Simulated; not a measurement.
**FeSb2 (Pnnm): equation of state**

The task here is to estimate one member of a computed series from the others.

Program: an electronic-structure code. Level of theory: DFT PBE, scalar-relativistic, plane waves, PAW. These are calculated values, not measurements.

These runs use a low cutoff (300 eV) and a coarse mesh on purpose, to show what cheap settings give: their numbers aren't properties of the material.

## The structure to begin with

It takes space group Pnnm (No. 58, orthorhombic). Conventional cell: a = 5.847 Å, b = 6.603 Å, c = 3.260 Å, α = 90.00°, β = 90.00°, γ = 90.00°. Around Fe (site symmetry 2/m) lie 6 Sb at 2.61 Å. Sb (site symmetry m) has 3 Fe at 2.61 Å and 1 Sb at 2.94 Å as nearest neighbours.

Structure file:

```cif
data_structure
_symmetry_space_group_name_H-M 'P 1'
_symmetry_Int_Tables_number 1
_cell_length_a 5.8472
_cell_length_b 6.6032
_cell_length_c 3.2604
_cell_angle_alpha 90.000
_cell_angle_beta 90.000
_cell_angle_gamma 90.000
_cell_volume 125.88
loop_
_atom_site_label
_atom_site_type_symbol
_atom_site_fract_x
_atom_site_fract_y
_atom_site_fract_z
_atom_site_occupancy
Fe1 Fe 0.00000 0.00000 0.00000 1
Fe2 Fe 0.50000 0.50000 0.50000 1
Sb1 Sb 0.19215 0.64321 0.00000 1
Sb2 Sb 0.80785 0.35679 0.00000 1
Sb3 Sb 0.69215 0.85679 0.50000 1
Sb4 Sb 0.30785 0.14321 0.50000 1
```

This cell comes from an earlier session at PBE: 20.980 Å³/atom at -0.01 GPa, on a 4×4×6 mesh. The large moments point both ways and cancel.

Volume factors to run: 0.980, 1.020, 0.960, 1.040.

Set-up of the first run:

Contents of input.yaml:

```yaml
crystal:
  lattice:
    - [5.8079189292, 2.697e-07, 0.0]
    - [3.051e-07, 6.5588873374, 0.0]
    - [0.0, 0.0, 3.2384715308]
  atoms:
    - { symbol: Fe, position: [0.0, 0.0, 0.0], spin: 1.54 }
    - { symbol: Fe, position: [0.5, 0.5, 0.5], spin: -1.54 }
    - { symbol: Sb, position: [0.1921502537, 0.6432058866, 0.0] }
    - { symbol: Sb, position: [0.8078497463, 0.3567941134, 0.0] }
    - { symbol: Sb, position: [0.6921503381, 0.8567941575, 0.5] }
    - { symbol: Sb, position: [0.3078496619, 0.1432058425, 0.5] }
basis:
  ecutwfc: 300
  ecutrho_ratio: 4
kpoints:
  mp_grid: { grid: [4, 4, 6] }
hamiltonian:
  xc: pbe
scf:
  occupations: { method: gaussian, width: 0.05 }
output:
  forces: true
  stress: true
  eigenvalues: true
  populations: true
magnetization:
  spin_polarized: true
relax:
  f_tol: 0.01
  max_steps: 40
  cell: { stress_tol: 0.1, fix: [volume] }
```

The run is started by

```
$ dft run input.yaml --threads 2 --pin off --max-ram 5120MiB --backend cpu --events-out ev --progress --plain --runs-dir out
```

Among the steps run: Scaling the volume by 0.980; Volume × 1.020; At 0.960 of the relaxed volume; At 1.040 of the relaxed volume.

One table of the session follows, with a row left open; its other results are not shown here.

It belongs to the step «Energy and pressure against volume». 

```
volume (Å³/atom)  energy (meV/atom)  pressure (GPa)  moment of atom 1 (μB)
          20.141               8.62            3.75                   1.25
          20.561               1.53            1.75                   1.32
          20.980               0.00           -0.01                   1.40
          21.400                  ?               ?                      ?
          21.820               6.39           -3.04                   1.56
```

Estimate the missing values for volume (Å³/atom) = 21.400.

Worked estimate for «energy (meV/atom)». A straight line through the neighbours (20.980, 0.00) and (21.820, 6.39) gives 0.00 + (6.39 − 0.00) × (21.400 − 20.980) / (21.820 − 20.980) = 3.19; a parabola fitted to 3 rows on both sides gives 1.62.

**Answer.** energy (meV/atom): 2.59; pressure (GPa): -1.61; moment of atom 1 (μB): 1.48. In «energy (meV/atom)» the line misses by +0.60 and the parabola by -0.97.

Limits of these values: Warnings in the runs' records: cutoff below recommended, stability check not made.

Timing: 5 of the runs behind this (inputs of 6 atoms) took 3 to 5.5 min of wall time each (median 4.5 min), on 2 threads of Intel Xeon at 2.5 GHz (Skylake/Cascade Lake). The hosts were shared, so the times are rough. The program was a development build.
